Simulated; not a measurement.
**LiO (P4/mmm): compressed by 4 % along z at fixed volume; collinear moments without spin–orbit coupling**

Method: DFT, PBE, all-electron LAPW, scalar-relativistic.

Command: `dft run input.yaml --threads 3 --pin off --max-ram 6144MiB --backend cpu --events-out ev --progress --plain --runs-dir out`

```yaml
crystal:
  lattice:
    - [2.5904588982, 0.0, 0.0]
    - [0.0, 2.5904588982, 0.0]
    - [0.0, 0.0, 2.43659616]
  atoms:
    - { symbol: Li, position: [0.5, 0.5, 0.5] }
    - { symbol: O, position: [0.0, 0.0, 0.0], spin: 0.9 }
magnetization:
  spin_polarized: true
kpoints:
  mp_grid: { grid: [8, 8, 9] }
scf:
  occupations: { method: fermi_dirac, width: 0.05 }
  convergence: { dr2_threshold: 1.0e-09 }
  lower_state_search: "off"
hamiltonian:
  xc: pbe
  pseudopotentials: { kind: all_electron, lapw: { basis_error: 0.00025 } }
output:
  eigenvalues: false
checkpoint:
  write: state
  compress: false
  write_every: 100000
```

Output:

```
settings of this run that can trade accuracy for cost: output.eigenvalues: false. Do not mix this run's numbers with those of runs without the same settings; the input reference describes each key
LAPW: plane waves up to 8.632 Å⁻¹, error target 2.5e-4 eV per atom; small_component_spin mean_spin; Li in spheres of 0.982 Å, 3 of its electrons in bands, Dirac shells []; O in spheres of 1.218 Å, 6 of its electrons in bands, Dirac shells [] (how accurate: hamiltonian.pseudopotentials.lapw.basis_error, Limitations)
Engine: dft
Pseudopotentials: kind: all_electron
Pseudopotential: Li, LAPW, valence charge 3, lapw/all_electron/scalar/gaussian/Li, Koelling and Harmon's equation, gaussian nucleus
Pseudopotential: O, LAPW, valence charge 6, lapw/all_electron/scalar/gaussian/O, Koelling and Harmon's equation, gaussian nucleus
Functional definition: PBE
  parameter kappa = 0.804
  parameter beta = 0.06672455060314922
  exchange = pbe_x(kappa = kappa, mu = beta*pi^2/3)
  correlation = pbe_c(beta = beta)
Crystal: 2 atoms, lattice volume = 16.351 Å³
Basis set: ecut = 283.8975775639442 eV, 179 PW (Γ), exchange–correlation at level 2
Bands: 9, of which v1, the nominal top of the filled ones, is band 5 counted from 1 (4 counted from 0)
Symmetry: 16 space group operations
Space group: P4/mmm (ITA 123), of the structure as read, at distance tolerance 2.5e-5 Å
Magnetic group: BNS 123.339 (UNI 999), of the structure as read, at distance tolerance 2.5e-5 Å
k-points: 75 of 576
Non-local potential: Li, projectors of the file, none
Non-local potential: O, projectors of the file, none
Initial density: superposition of atomic densities (chi_scale 0.1, normalization cell, long waves kept (reshape's long-wave potential 0.00 eV rms))
Starting moments: Σ|m| = 0.9 μB on 1 of 2 sites
Initial wavefunctions: plane waves of lowest kinetic energy (no species holds an atomic orbital)
Functional: x = pbe(κ = 0.804, μ = 0.2195149727645171), c = pbe(β = 0.06672455060314922)
iter 1 solved again at ethr=2.10e-3 eV; its pass at ethr=1.00e-1 eV (dr2=1.89e-1 eV) is discarded
SCF iter   1: F=—  HF=-2252.774607 eV  |F-HF|=—  |Δ(HF+E_count)|=         —  Δρ=1.90e-2 (↑1.90e-2 ↓1.34e-2)  dr2=1.89e-1  dr2_m=1.67e-3  M=0.876 μB ∫|m|=0.886 μB  β_m=1.00  ethr=2.10e-3  ⟨swp⟩=2.4  Hψ=9829  notcnv=0
preconditioner: auto → none  [metal: Δε(μ)=0.017 eV  Ē_g=20.246 eV  σ=0.050 eV  W_gap=0.09  n_scr=4 (ndim 8)  ℏωp=24.3 eV  f_vac=0.000  D(μ)=0.91/eV (n_scr^D=6)  sad-step TF]
SCF iter   2: F=—  HF=-2252.606093 eV  |F-HF|=—  |Δ(HF+E_count)|=   1.69e-1  Δρ=1.18e-2 (↑1.18e-2 ↓9.18e-3)  dr2=8.70e-2  dr2_m=3.70e-4  M=0.900 μB ∫|m|=0.924 μB  β_m=1.00  ethr=2.10e-3  ⟨swp⟩=2.0  Hψ=4053  notcnv=0
SCF iter   3: F=—  HF=-2252.571294 eV  |F-HF|=—  |Δ(HF+E_count)|=   3.48e-2  Δρ=5.21e-3 (↑5.21e-3 ↓4.64e-3)  dr2=2.08e-2  dr2_m=1.81e-5  M=0.904 μB ∫|m|=0.933 μB  β_m=1.00  ethr=9.67e-4  ⟨swp⟩=2.1  Hψ=4058  notcnv=0  defer=2
iter 4 solved again at ethr=1.70e-6 eV; its pass at ethr=2.31e-4 eV (dr2=1.53e-4 eV) is discarded
SCF iter   4: F=—  HF=-2252.571254 eV  |F-HF|=—  |Δ(HF+E_count)|=         —  Δρ=7.58e-4 (↑7.58e-4 ↓3.37e-4)  dr2=1.52e-4  dr2_m=2.15e-5  M=0.912 μB ∫|m|=0.942 μB  β_m=1.00  ethr=1.70e-6  ⟨swp⟩=2.0  Hψ=6647  notcnv=0  defer=2
the basis was enlarged: its passes take 430.8 KiB over the memory plan, 3 of 3 planned eigensolver slots
SCF iter   5: F=—  HF=-2252.571349 eV  |F-HF|=—  |Δ(HF+E_count)|=   9.44e-5  Δρ=3.62e-4 (↑3.62e-4 ↓1.79e-4)  dr2=2.34e-5  dr2_m=6.87e-6  M=0.917 μB ∫|m|=0.947 μB  β_m=1.00  ethr=1.69e-6  ⟨swp⟩=2.0  Hψ=3392  notcnv=0
SCF iter   6: F=—  HF=-2252.571415 eV  |F-HF|=—  |Δ(HF+E_count)|=   6.61e-5  Δρ=9.53e-5 (↑8.10e-5 ↓9.53e-5)  dr2=4.72e-7  dr2_m=1.05e-6  M=0.918 μB ∫|m|=0.949 μB  β_m=1.00  ethr=2.60e-7  ⟨swp⟩=3.0  Hψ=3685  notcnv=0
SCF iter   7: F=—  HF=-2252.571420 eV  |F-HF|=—  |Δ(HF+E_count)|=   5.76e-6  Δρ=8.28e-5 (↑8.28e-5 ↓7.34e-5)  dr2=1.33e-7  dr2_m=8.62e-7  M=0.920 μB ∫|m|=0.951 μB  β_m=0.30  ethr=5.24e-9  ⟨swp⟩=2.3  Hψ=3446  notcnv=0
Mixer restart at iter 7: flushing history
spin-set hold released at iteration 7 (site moments contracting): the magnetisation degrees of freedom join the quasi-Newton model from the next iteration; the mixer history was flushed
SCF iter   8: F=—  HF=-2252.571422 eV  |F-HF|=—  |Δ(HF+E_count)|=   1.49e-6  Δρ=7.19e-5 (↑7.19e-5 ↓6.54e-5)  dr2=6.35e-8  dr2_m=6.80e-7  M=0.920 μB ∫|m|=0.951 μB  β_m=0.30  ethr=1.48e-9  ⟨swp⟩=2.0  Hψ=3390  notcnv=0
SCF iter   9: F=—  HF=-2252.571425 eV  |F-HF|=—  |Δ(HF+E_count)|=   3.43e-6  Δρ=4.48e-5 (↑4.48e-5 ↓3.80e-5)  dr2=1.41e-8  dr2_m=2.55e-7  M=0.921 μB ∫|m|=0.952 μB  β_m=0.53  ethr=7.06e-10  ⟨swp⟩=3.0  Hψ=3893  notcnv=0
SCF iter  10: F=—  HF=-2252.571427 eV  |F-HF|=—  |Δ(HF+E_count)|=   1.53e-6  Δρ=9.17e-6 (↑9.17e-6 ↓8.58e-6)  dr2=2.95e-8  dr2_m=2.84e-10  M=0.923 μB ∫|m|=0.954 μB  β_m=0.61  ethr=1.57e-10  ⟨swp⟩=3.1  Hψ=4032  notcnv=0
SCF iter  11: F=—  HF=-2252.571427 eV  |F-HF|=—  |Δ(HF+E_count)|=   1.45e-7  Δρ=3.77e-6 (↑3.12e-6 ↓3.77e-6)  dr2=3.77e-9  dr2_m=2.24e-10  M=0.923 μB ∫|m|=0.954 μB  β_m=0.77  ethr=1.57e-10  ⟨swp⟩=3.0  Hψ=3770  notcnv=0
SCF iter  12: F=-2252.571427 eV  HF=-2252.571427 eV  |F-HF|=9.67e-10  |Δ(HF+E_count)|=   3.52e-8  Δρ=9.26e-7 (↑5.94e-7 ↓9.26e-7)  dr2=2.35e-10  dr2_m=1.44e-11  M=0.923 μB ∫|m|=0.954 μB  ethr=4.19e-11  ⟨swp⟩=3.0  Hψ=3782  notcnv=0
SCF 1 converged in 12 iterations: F = -2252.571427 eV  dr2 = 2.35e-10
SCF converged after 12 iterations
Magnetization: 0.9229 μB (4.9614 up, 4.0386 down)
Absolute magnetization: 0.9538 μB (∫|ρ↑−ρ↓|)
Spin contamination: 0.0045 ħ² per cell (⟨S²⟩ above its minimum at these occupations)
Per-site moments (μB) at R_I (Å): [(-0.005921951465668318, 0.9815857348886626), (0.9345546067040891, 1.218298061845942)]
Free energy (F): -2252.571427 eV
Harris-Foulkes:  -2252.571427 eV  (|F-HF|=9.67e-10)
Internal energy: -2252.565100 eV  (E = F + TS)
E sigma→0 (E₀):  -2252.568264 eV
Entropy (-TS):   -0.006327 eV (-3.163 meV/atom)
Fermi energy:    3.613790 eV
--- Per-component energies (eV) ---
  E_band       = -97.900581
  E_kinetic    = 2247.248690
  E_xc         = -282.944233
  E_electrostatic = -4216.869558  (all electrons and nuclei)
  E_smearing   = -0.006327  (= −TS)
  E_closure    = 0.000000  (closes the sum)
  E_atoms      = -2243.688132  (free atoms, spherical and without spin; not in F)
  Σ components = -2252.571427   (vs F -2252.571427, Δ=0.00e0)
  Basis errors (estimates in eV, not in F): energy 6.1e-5 per atom: plane waves 5.0e-5 (3.8e-5 summed), levels above the bands 2.6e-160, relativity 3.3e-9, radial functions 1.1e-5, core shells 4.5e-8; eigenvalues (radial functions only) 2.3e-5; not estimated: angular momenta, meshes, grids; target (lapw.basis_error) 2.5e-4; muffin-tin radii Li 0.982 Å, O 1.218 Å
settings of this run that can trade accuracy for cost: output.eigenvalues: false. Do not mix this run's numbers with those of runs without the same settings; the input reference describes each key
```

Site moments (μB): Li1 -0.01, O2 0.93. Cell moment 0.92 μB.

The magnetic group in the log treats spin as a scalar label, without spin–orbit coupling.

The runs typed with the search for lower states off end where their start leads. None of this fixes the real material's magnetic order: only patterns that fit the cell were computed, at zero temperature, with a functional that can overstate moments.

It took 5.9 s on 3 threads of Arm Neoverse V1, with other jobs on the host, peak memory 0.35 GiB.
